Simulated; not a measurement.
## Polymorphs of Al4W

Theory: DFT PBE, scalar-relativistic, plane waves, PAW. All cells share a 420 eV cutoff and Γ-centred k meshes spaced at most 0.3 Å⁻¹ (0.19 for metals, 2π included).

Temperature and zero-point effects are left out. The comparison covers the computed candidates alone. For metals, differences of a few meV/atom aren't resolved. Spin–orbit coupling is left out. No run is spin-polarised.

| # | started from | space group | atoms | V (Å³/atom) | ΔE (meV/atom) | gap on mesh (eV) |
| --- | --- | --- | --- | --- | --- | --- |
| 1 | database cell | Cm (No. 8) | 15 | 16.2 | 0 | 0.00 |
| 2 | sites of a reported SnF4 cell | I4/mmm (No. 139) | 5 | 20.2 | 807 | 0.00 |

The lowest structure: Space group Cm (No. 8), monoclinic, a = 5.280 Å, b = 17.822 Å, c = 5.242 Å, β = 100.0°. Al on Wyckoff site a (1 atom of the primitive cell) has 2 Al at 2.68 Å, 4 W at 2.71–2.85 Å and 7 Al at 2.90–3.19 Å (next Al at 3.55 Å); Al on Wyckoff site a (1 atom of the primitive cell) has 2 Al at 2.65 Å, 4 W at 2.69–2.83 Å and 7 Al at 2.90–3.16 Å; Al on Wyckoff site b (2 atoms of the primitive cell) has 2 W at 2.56 Å and 10 Al at 2.75–3.19 Å; Al on Wyckoff site b (2 atoms of the primitive cell) has 7 Al at 2.65–3.00 Å and 3 W at 2.66–2.75 Å (next Al at 3.13 Å); Al on Wyckoff site b (2 atoms of the primitive cell) has 3 W at 2.67–2.76 Å, 5 Al at 2.68–2.85 Å, 3 Al at 3.07–3.16 Å and 2 Al at 3.34–3.36 Å (next Al at 3.65 Å). Its energy against the elements is -0.14 eV/atom. Formation energies are uncorrected and refer to the lowest elemental structures computed at the same level.

```xyz
15
Lattice="2.6398 -8.9110 0.0000 2.6398 8.9110 0.0000 -0.9099 0.0000 5.1621" Properties=species:S:1:pos:R:3 pbc="T T T"
Al    0.3051    0.0000    2.6460
Al    2.5244    0.0000    0.7845
Al    2.8520    1.3726    3.5489
Al    2.8520   -1.3726    3.5489
Al    4.1038    2.1088    1.1121
Al    4.1038   -2.1088    1.1121
Al    0.2207    2.2024    4.1662
Al    0.2207   -2.2024    4.1662
Al    3.0862    4.1912    3.0054
Al    3.0862   -4.1912    3.0054
Al    2.6978   -4.4556    0.3715
Al    2.6978    4.4556    0.3715
W     4.3277    0.0000    5.1251
W     1.4388    2.4374    1.7049
W     1.4388   -2.4374    1.7049
```

The second: Space group I4/mmm (No. 139), tetragonal, a = 4.875 Å, c = 8.480 Å. Around Al on Wyckoff site e (2 atoms of the primitive cell) lie 1 W at 2.57 Å; Al on Wyckoff site c (2 atoms of the primitive cell) is coordinated by 2 W at 2.44 Å; around W lie 6 Al at 2.44–2.57 Å.

Run times: 7 of the runs behind this needed 1.9 s to 5.2 min of wall time each (median 34 s), on 1 to 4 threads of various Arm Neoverse and Intel Xeon processors (where recorded). Launch command of the longest: `dft run input.yaml --threads 4 --pin off --max-ram 9216MiB --backend cpu --events-out ev --progress --plain --runs-dir out`. Some hosts were shared with other jobs. The program was a development build.
